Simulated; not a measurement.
MnRh (P4/mmm): couplings from the magnetic force theorem

```
Mn Rh
1.0
     2.77893    2.77893    0.00000
     0.00000    0.00000    3.56000
     2.77893   -2.77893    0.00000
Mn Rh
2 2
Cartesian
  0.0000 0.0000 0.0000
  2.7789 0.0000 0.0000
  1.3895 1.3895 1.7800
  1.3895 -1.3895 1.7800
```

The geometry is a structure as deposited in COD, repeated to hold the magnetic orders, held fixed and not relaxed.

Settings: LDA, 8×9×8 k mesh, Fermi–Dirac smearing of 0.1 eV. PAW means the program on its default frozen-core files. Site moments are integrated in spheres about the atoms. Start moments (μB): Mn1 3, Mn2 -3.

Site moments (μB): Mn1 3.01, Mn2 -3.01, Rh3 0.00, Rh4 0.00. Cell moment 0.00 μB.

Couplings come from the force theorem (directions of the magnetic atoms constrained, all else relaxed) on a 8×9×8 mesh, with E = −Σ J e_i·e_j over ordered pairs of unit vectors, so positive J favours parallel moments.

| pair | count | J PAW (meV) |
| --- | --- | --- |
| Mn1–Mn at 2.78 Å | 4 | -26.32 |
| Mn1–Mn at 3.56 Å | 2 | +4.82 |
| Mn1–Mn at 3.93 Å | 4 | -0.87 |
| Mn1–Mn at 4.52 Å | 8 | -4.99 |
| Mn1–Mn at 5.30 Å | 8 | +6.34 |
| Mn2–Mn at 5.30 Å | 8 | +6.35 |
| Mn1–Mn at 5.56 Å | 4 | -6.46 |
| Mn1–Mn at 6.21 Å | 8 | -0.67 |

**Question.** What ordering temperature follows for classical moments?

**Answer.** 1290 K in mean field, and 850 K by Tyablikov's decoupling, from all shells, not only those listed. Mean field overestimates it as a rule, and the couplings show only that this order is stable against small turns, not that no other order lies lower.

The couplings come from one mesh, and their convergence in k wasn't tested.

The PAW files were made with PBE; the program remakes their cores once for the run's functional and then keeps them frozen. The runs typed with the search for lower states off end where their start leads. These are results for the start and cell typed. The real compound can order otherwise, in a larger cell, or not at all, since semilocal functionals at zero temperature often overstate magnetism.

The run behind this (4 atoms in its input) took 6.8 min (wall time) on 2 threads of Arm Neoverse V1, with a peak memory of 1.1 GiB. Launch command: `dft run input.yaml --threads 2 --pin off --max-ram 6144MiB --backend cpu --events-out ev --progress --plain --runs-dir out`. The host was shared, and the program was a development build.
